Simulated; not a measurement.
**Computed properties of GdMg**

```
Gd Mg
1.0
     3.83064    0.00000    0.00000
     0.00000    3.83064    0.00000
     0.00000    0.00000    3.83064
Gd Mg
1 1
Direct
  0.50000 0.50000 0.50000
  0.00000 0.00000 0.00000
```

Atoms are numbered in the order listed.

The conventional cell has a = 3.831 Å, b = 3.831 Å, c = 3.831 Å, α = 90.00°, β = 90.00°, γ = 90.00°. Gd (atom 1) is surrounded by 8 Mg at 3.32 Å. Mg (atom 2) is surrounded by 8 Gd at 3.32 Å.

Structure from Materials Project entry mp-2636 (possibly hypothetical), not relaxed further.

Where the f shell is localised, expect the real compound to differ from this run without U.

The magnetic state is the one reached from the start moments; no search over orders was made, so it needn't be the ground state.

Spin–orbit coupling is left out, though it moves levels of the heavy atoms by tenths of an eV or more.

Methods: DFT, r2SCAN, all-electron LAPW, scalar-relativistic; DFT, r2SCAN, PAW with the program's default frozen-core files, scalar-relativistic.

For LAPW: a Γ-centred 11×11×11 k mesh, Fermi–Dirac smearing of 0.05 eV, basis error target 0.5 meV/atom, spin-polarised from start moments Gd1 7 μB. PAW takes a cutoff of 500 eV at this cell (files made with PBE, cores remade for this functional). The runs share mesh, smearing and spin set-up. Values come from LAPW unless marked.

| Item | Value |
| --- | --- |
| Pressure at this cell | 0.14 GPa |
| Band gap | none: bands cross the Fermi level, a metal |
| Moment of the cell | 7.94 μB |
| Moments in the spheres | Gd1 7.68, Mg2 0.03 μB |
| Density of states at the Fermi level (0.2 eV bin) | 1.30 states/eV per cell |
| Löwdin charges (with 0.41 e of the cell spilling out of the atomic basis, so their sizes and signs hang on that basis) | Gd1 -0.60, Mg2 1.01 e |
| Bader charges (from the PAW run) | Gd1 +0.59, Mg2 -0.59 e |
| Volume per atom | 28.10 Å³ |

Time and hardware: of two timed runs behind this (inputs of 2 atoms), the shorter needed 25 s of wall time and the longer 31 s, on one thread (processor not recorded). The program was a development build.
